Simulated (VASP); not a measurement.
# HfH2 (I4/mmm) in VASP: a series of runs

The runs below take HfH2 through single point, relaxation of cell and atoms, with PBE.

All numbers are computed with VASP 6.6.1; they aren't measurements. Logs are shortened: lines on timing, memory, paths and dates and some standing lists are left out, and cuts for length are marked.

**1. The structure**

It takes space group I4/mmm (No. 139, tetragonal). Conventional cell: a = 3.461 Å, b = 3.461 Å, c = 4.290 Å, α = 90.00°, β = 90.00°, γ = 90.00°. Hf (site symmetry 4/mmm) has 8 H at 2.04 Å as nearest neighbours. H (site symmetry -4m2) is surrounded by 4 Hf at 2.04 Å and 2 H at 2.14 Å.

The cell comes from a database or a generator and needn't be the stable form of this composition.

**2. Single point, PBE**

The input, INCAR:

```
PREC     = Accurate       # precision mode
ENCUT    = 520            # plane-wave cutoff, eV
EDIFF    = 1E-6           # SCF threshold, eV
ISMEAR   = 0              # smearing method
SIGMA    = 0.1            # smearing width, eV
LREAL    = False          # projectors in reciprocal space
LASPH    = True           # aspherical terms in the spheres
NELM     = 100            # most SCF steps
ALGO     = Normal         # electronic algorithm
ISIF     = 2              # what is computed and relaxed
LWAVE    = False          # write WAVECAR
LCHARG   = False          # write CHGCAR
GGA      = PE             # functional
NBANDS   = 13             # bands
```

The input, KPOINTS:

```
regular mesh
0
Gamma
  8 8 8
```

The input, POSCAR:

```
HfH2
1.0
   -1.7307060000      1.7307060000      2.1448000000
    1.7307060000     -1.7307060000      2.1448000000
    1.7307060000      1.7307060000     -2.1448000000
Hf H
1 2
Direct
    0.0000000000      0.0000000000      0.0000000000
    0.2500000000      0.7500000000      0.5000000000
    0.7500000000      0.2500000000      0.5000000000
```

Potentials or basis: VASP PAW PBE potentials, release 64 (Hf_pv, H).

Run with:

```bash
cat potpaw_PBE.64/Hf_pv/POTCAR potpaw_PBE.64/H/POTCAR > POTCAR
mpirun -np 1 vasp_std > vasp.out
```

OUTCAR:

```text
PREC = Accurate
   ENCUT = 520
   EDIFF = 1E-6
   ISMEAR = 0
   LREAL = False
   LASPH = True
   NELM = 100
   ISIF = 2
   GGA = PE

 ion  position               nearest neighbor table
   1  0.000  0.000  0.000-   3 2.04   2 2.04   2 2.04   3 2.04   2 2.04   3 2.04   3 2.04   2 2.04

   2  0.250  0.750  0.500-   1 2.04   1 2.04   1 2.04   1 2.04
   3  0.750  0.250  0.500-   1 2.04   1 2.04   1 2.04   1 2.04

  LATTYP: Found a body centered tetragonal cell.
 ALAT       =     3.4614120000
 C/A-ratio  =     1.2392630522

  Lattice vectors:

 A1 = (  -1.7307060000,   1.7307060000,   2.1448000000)
 A2 = (   1.7307060000,  -1.7307060000,   2.1448000000)
 A3 = (   1.7307060000,   1.7307060000,  -2.1448000000)

Analysis of symmetry for initial positions (statically):
=====================================================================
 Subroutine PRICEL returns:
 Original cell was already a primitive cell.

 Routine SETGRP: Setting up the symmetry group for a
 body centered tetragonal supercell.

 Subroutine GETGRP returns: Found 16 space group operations
 (whereof 16 operations were pure point group operations)
 out of a pool of 16 trial point group operations.

The static configuration has the point symmetry D_4h.

Analysis of symmetry for dynamics (positions and initial velocities):
=====================================================================
 Subroutine PRICEL returns:
 Original cell was already a primitive cell.

 Routine SETGRP: Setting up the symmetry group for a
 body centered tetragonal supercell.

 Subroutine GETGRP returns: Found 16 space group operations
 (whereof 16 operations were pure point group operations)
 out of a pool of 16 trial point group operations.

The dynamic configuration has the point symmetry D_4h.

 Subroutine INISYM returns: Found 16 space group operations
 (whereof 16 operations are pure point group operations),
 and found     1 'primitive' translations

----------------------------------------------------------------------------------------

                                     Primitive cell

  volume of cell :      25.6976

  direct lattice vectors                    reciprocal lattice vectors
    -1.730706000  1.730706000  2.144800000     0.000000000  0.288899443  0.233121969
[... 96 lines left out ...]
   POTIM  = 0.5000    time-step for ionic-motion
   TEBEG  =    0.0;   TEEND  =   0.0 temperature during run
   PSTRESS=    0.0 pullay stress
   NELECT =      12.0000    total number of electrons
   NUPDOWN=      -1.0000    fix difference up-down
   EMIN   =  10.00;   EMAX   =-10.00  energy-range for DOS
   EFERMI =   0.00;   METHOD = LEGACY
   ISMEAR =     0;   SIGMA  =   0.10  broadening in eV -4-tet -1-fermi 0-gaus
   EFERMI_NEDOS =   21; number of points for ismear=-14 and -15
   IALGO  =     38    algorithm
   IMIX   =      4    mixing-type and parameters
     AMIX     =   0.40;   BMIX     =  1.00
     AMIX_MAG =   1.60;   BMIX_MAG =  1.00
  volume/ion in A,a.u.               =       8.57        57.81
  Fermi-wavevector in a.u.,A,eV,Ry     =   1.270099  2.400138 21.948246  1.613151
  Thomas-Fermi vector in A             =   2.403104
   LORBIT       =      0    0 simple, 1 ext, 2 COOP (PROOUT), +10 PAW based schemes
   GGA     = PE    functional components
   LHFCALC =     F    Hartree Fock is set to
   AEXX    =    0.0000 exact exchange contribution
   IVDW    =     0    specifies the selected vdW correction
   LEPSILON=     F    determine dielectric tensor
   LRPA    =     F    only Hartree local field effects (RPA)
 non-spin polarized calculation
 Gauss-broadening in eV      SIGMA  =   0.10
  energy-cutoff  :      520.00
  volume of cell :       25.70
 maximum number of plane-waves:       720
   NGX = 13   NGY = 13   NGZ = 13

 number of electron      12.0000001 magnetization

 Free energy of the ion-electron system (eV)
  ---------------------------------------------------
  ext. energy  EPLUGINS =         0.00000000
  ---------------------------------------------------
  free energy    TOTEN  =       -18.14275912 eV

  energy without entropy =      -18.14088388  energy(sigma->0) =      -18.14182150

 E-fermi :   5.4544     XC(G=0): -11.5201

 val. band max:        5.3645869334   @ k =  -0.1250  -0.1250   0.1250
 cond. band min:       5.5402640896   @ k =  -0.1250  -0.2500   0.1250
 fundamental gap:      0.1756771563
 Fermi energy:         5.4543935716

 k-point     1 :       0.0000    0.0000    0.0000
  band No.  band energies     occupation
      1     -25.3694      2.00000
      2     -25.3694      2.00000
      3     -25.3170      2.00000
      4      -5.8841      2.00000
      5       4.1478      2.00000
      6       5.0866      2.00000
      7       5.0866      2.00000
      8       5.9950      0.00000
      9       7.3875      0.00000
     10       8.8393      0.00000
     11      17.0859      0.00000
     12      17.4493      0.00000
     13      17.4493      0.00000
[... 354 lines left out ...]
  band No.  band energies     occupation
      1     -25.8786      2.00000
      2     -25.6160      2.00000
      3     -25.4365      2.00000
      4      -2.0185      2.00000
      5      -0.3010      2.00000
      6       3.7233      2.00000
      7       6.9487      0.00000
      8       9.2946      0.00000
      9      10.4580      0.00000
     10      10.9829      0.00000
     11      13.2076      0.00000
     12      14.4030      0.00000
     13      18.0791      0.00000

 [... further k-points ...]

------------------------ aborting loop because EDIFF is reached ----------------------------------------

  FORCE on cell =-STRESS in cart. coord.  units (eV):
  Direction    XX          YY          ZZ          XY          YZ          ZX
  --------------------------------------------------------------------------------------
  -------------------------------------------------------------------------------------
  Total        0.4321554      0.4321554      0.3344346      0.0000000     -0.0000000      0.0000000
  in kB       26.9436963     26.9436963     20.8510747      0.0000000     -0.0000000      0.0000000
  external PRESSURE =      24.9128225 kB  Pullay stress =       0.0000000 kB

 VOLUME and BASIS-vectors are now :
 -----------------------------------------------------------------------------
  energy-cutoff  :      520.00
  volume of cell :       25.70
      direct lattice vectors                 reciprocal lattice vectors
    -1.730706000  1.730706000  2.144800000     0.000000000  0.288899443  0.233121969
     1.730706000 -1.730706000  2.144800000     0.288899443  0.000000000  0.233121969
     1.730706000  1.730706000 -2.144800000     0.288899443  0.288899443  0.000000000

 POSITION                                       TOTAL-FORCE (eV/Angst)
 -----------------------------------------------------------------------------------
      0.00000      0.00000      0.00000         0.000000     -0.000000     -0.000000
      1.73071     -0.00000      1.07240        -0.000000      0.000000      0.000000
     -0.00000      1.73071      1.07240         0.000000      0.000000     -0.000000
 -----------------------------------------------------------------------------------
    total drift:                                0.000000      0.000000      0.000000

  FREE ENERGIE OF THE ION-ELECTRON SYSTEM (eV)
  ---------------------------------------------------
  free  energy   TOTEN  =       -18.1427591214 eV

  energy  without entropy=      -18.1408838837  energy(sigma->0) =      -18.14182150
```

OSZICAR:

```text
N       E                     dE             d eps       ncg     rms          rms(c)
DAV:   1     0.156583544688E+02    0.15658E+02   -0.64800E+03  1542   0.858E+02
DAV:   2    -0.185410972196E+02   -0.34199E+02   -0.32950E+02  1921   0.180E+02
DAV:   3    -0.193353903684E+02   -0.79429E+00   -0.79153E+00  1874   0.194E+01
DAV:   4    -0.193387517991E+02   -0.33614E-02   -0.33611E-02  1757   0.154E+00
DAV:   5    -0.193387724930E+02   -0.20694E-04   -0.20693E-04  1919   0.104E-01    0.482E+01
DAV:   6    -0.183694382270E+02    0.96933E+00   -0.61866E-01  1669   0.626E+00    0.305E+01
DAV:   7    -0.181835426530E+02    0.18590E+00   -0.87726E-01  1694   0.718E+00    0.545E+00
DAV:   8    -0.181461941117E+02    0.37349E-01   -0.16401E-01  1594   0.332E+00    0.280E+00
DAV:   9    -0.181428161979E+02    0.33779E-02   -0.93506E-03  1744   0.840E-01    0.617E-01
DAV:  10    -0.181427578706E+02    0.58327E-04   -0.12881E-03  1849   0.267E-01    0.280E-01
DAV:  11    -0.181427590780E+02   -0.12074E-05   -0.37068E-05  1780   0.533E-02    0.559E-02
DAV:  12    -0.181427591214E+02   -0.43415E-07   -0.16105E-06  1696   0.974E-03
   1 F= -.18142759E+02 E0= -.18141822E+02  d E =-.187524E-02
```

stdout:

```text
POSCAR found type information on POSCAR HfH
 POSCAR found :  2 types and       3 ions
 scaLAPACK will be used
 LDA part: xc-table for (Slater+PW92), standard interpolation
 POSCAR, INCAR and KPOINTS ok, starting setup
 FFT: planning ... GRIDC
 FFT: planning ... GRID_SOFT
 FFT: planning ... GRID
 WAVECAR not read
 entering main loop
```

Wall time 5.6 s (1 thread of Intel Xeon 6975P-C (Granite Rapids), shared host); peak memory 0.15 GiB.

Results:

* Free energy: -18.1428 eV
* Pressure: 2.5 GPa
* Band gap on the k mesh: none (metal or under the smearing width)

Stress tensor (GPa, compression positive):
```
2.69 0.00 0.00
0.00 2.69 0.00
0.00 0.00 2.09
```

Spin-orbit coupling is left out, which matters for the levels of Hf.

**3. Single point, PBE**

This run uses another cell than the first one, of 8.76 Å³/atom, 1.022 times its volume.

The input, INCAR:

```
SYSTEM = HfH2
PREC = Accurate
ENCUT = 520
EDIFF = 1E-6
ISMEAR = 0
SIGMA = 0.1
LREAL = .FALSE.
LASPH = .TRUE.
NELM = 100
ALGO = Normal
ISIF = 2
LWAVE = .FALSE.
LCHARG = .FALSE.
GGA = PE
NBANDS = 13
```

The input, KPOINTS:

```
regular mesh
0
G
  8 8 8
  0 0 0
```

The input, POSCAR:

```
HfH2
1.0
   -1.7454100050      1.7454100050      2.1558989495
    1.7454100050     -1.7454100050      2.1558989495
    1.7454100050      1.7454100050     -2.1558989495
Hf H
1 2
Direct
    0.0000000000      0.0000000000      0.0000000000
    0.2500000000      0.7500000000      0.5000000000
    0.7500000000      0.2500000000      0.5000000000
```

Potentials or basis: VASP PAW PBE potentials, release 64 (Hf_pv, H).

Run with:

```bash
cat potpaw_PBE.64/Hf_pv/POTCAR potpaw_PBE.64/H/POTCAR > POTCAR
mpirun -np 1 vasp_std > vasp.out
```

Wall time 5.7 s (1 thread of Intel Xeon 6975P-C (Granite Rapids), shared host); peak memory 0.15 GiB.

It converged, with:

| Property | Result |
| --- | --- |
| Free energy | -18.1461 eV |
| Pressure | -0.9 GPa |
| Band gap on the k mesh | none (metal or under the smearing width) |

Stress tensor (GPa, compression positive):
```
-0.95  0.00  0.00
 0.00 -0.95  0.00
 0.00  0.00 -0.79
```

Levels at points of the mesh, in eV from the Fermi level:
```tsv
k point	band 2	band 3	band 4	band 5	band 6	band 7	band 8	band 9	band 10	band 11
(0.00, 0.00, 0.00)	-30.90	-30.85	-11.21	-1.29	-0.35	-0.35	0.56	1.86	3.30	11.48
(0.50, 0.00, 0.00)	-31.02	-30.89	-8.32	-5.18	-0.77	0.79	3.84	4.60	4.99	6.49
(0.50, 0.50, 0.00)	-31.06	-30.99	-6.51	-5.79	-4.03	3.98	4.17	5.42	6.53	7.26
(0.50, 0.50, 0.50)	-31.17	-31.17	-7.71	-4.22	-3.67	4.68	4.79	4.79	5.59	5.59
```

**4. Relaxation of cell and atoms, PBE**

The input, INCAR:

```
  PREC = Accurate
  ENCUT = 600
  EDIFF = 1E-6
  ISMEAR = 0
  SIGMA = 0.1
  LREAL = False
  LASPH = True
  NELM = 100
  ALGO = Normal
  ISIF = 3
  LWAVE = False
  LCHARG = False
  GGA = PE
  IBRION = 2
  NSW = 60
  EDIFFG = -0.04
```

The input, KPOINTS:

```
Automatic mesh
0
Gamma
  8 8 8
```

The input, POSCAR:

```
HfH2
1.0
   -1.7307060000      1.7307060000      2.1448000000
    1.7307060000     -1.7307060000      2.1448000000
    1.7307060000      1.7307060000     -2.1448000000
Hf H
1 2
Direct
    0.0000000000      0.0000000000      0.0000000000
    0.2500000000      0.7500000000      0.5000000000
    0.7500000000      0.2500000000      0.5000000000
```

Run with:

```bash
cat potpaw_PBE.64/Hf_pv/POTCAR potpaw_PBE.64/H/POTCAR > POTCAR
mpirun -np 1 vasp_std > vasp.out
```

It took 15 s on 1 thread of Intel Xeon 6975P-C (Granite Rapids), shared host; peak memory 0.17 GiB.

Results (log left out):

```yaml
Free_energy: -18.1477 eV
Relaxed_volume: 8.74 Å³/atom
Relaxed_cell: a = 3.275 Å, b = 3.275 Å, c = 3.275 Å, α = 115.70°, β = 115.70°, γ = 97.63°
Space_group_after_relaxing_to_0.05_Å: I4/mmm (No. 139)
Energy_gained_by_relaxing: 1.1 meV/atom
Ionic_steps: 2
Pressure_after_relaxing: -0.5 GPa
Band_gap_on_the_k_mesh: none (metal or under the smearing width)
```

Step by step:
```csv
step,energy change (eV),largest force (eV/Å),pressure (GPa),volume (Å³)
1,0.0000,0.0000,2.57,25.70
2,-0.0032,0.0000,-0.52,26.21
```

Final structure:
```cif
data_structure
_symmetry_space_group_name_H-M 'P 1'
_symmetry_Int_Tables_number 1
_cell_length_a 3.2754
_cell_length_b 3.2754
_cell_length_c 3.2754
_cell_angle_alpha 115.696
_cell_angle_beta 115.696
_cell_angle_gamma 97.632
_cell_volume 26.21
loop_
_atom_site_label
_atom_site_type_symbol
_atom_site_fract_x
_atom_site_fract_y
_atom_site_fract_z
_atom_site_occupancy
Hf1 Hf 0.00000 0.00000 0.00000 1
H1 H 0.25000 0.75000 0.50000 1
H2 H 0.75000 0.25000 0.50000 1
```

Levels at points of the mesh, in eV from the Fermi level:
```tsv
k point	band 3	band 4	band 5	band 6	band 7	band 8	band 9	band 10
(0.00, 0.00, 0.00)	-30.84	-11.23	-1.30	-0.36	-0.36	0.54	1.88	3.31
(0.50, 0.00, 0.00)	-30.89	-8.34	-5.18	-0.76	0.78	3.85	4.60	4.99
(0.50, 0.50, 0.00)	-30.99	-6.53	-5.79	-4.04	4.00	4.19	5.43	6.54
(0.50, 0.50, 0.50)	-31.16	-7.72	-4.24	-3.68	4.69	4.81	4.81	5.62
```

The run has no spin-orbit coupling, so splittings on Hf are missing.

**5. Summary**

```csv
task,cell,cutoff (eV),gap on the mesh (eV),pressure (GPa)
single point,"I4/mmm, 8.57 Å³/atom",520,none,2.5
single point,"I4/mmm, 8.76 Å³/atom",520,none,-0.9
relaxation of cell and atoms,relaxed,600,none,-0.5
```

Alike in all rows: level PBE; potentials or basis VASP PAW PBE potentials, release 64 (Hf_pv, H); no spin polarisation; k mesh 8 × 8 × 8; smearing gaussian 0.1 eV.

Total energies depend on the potentials used, so only differences within one code and one set of settings carry meaning.
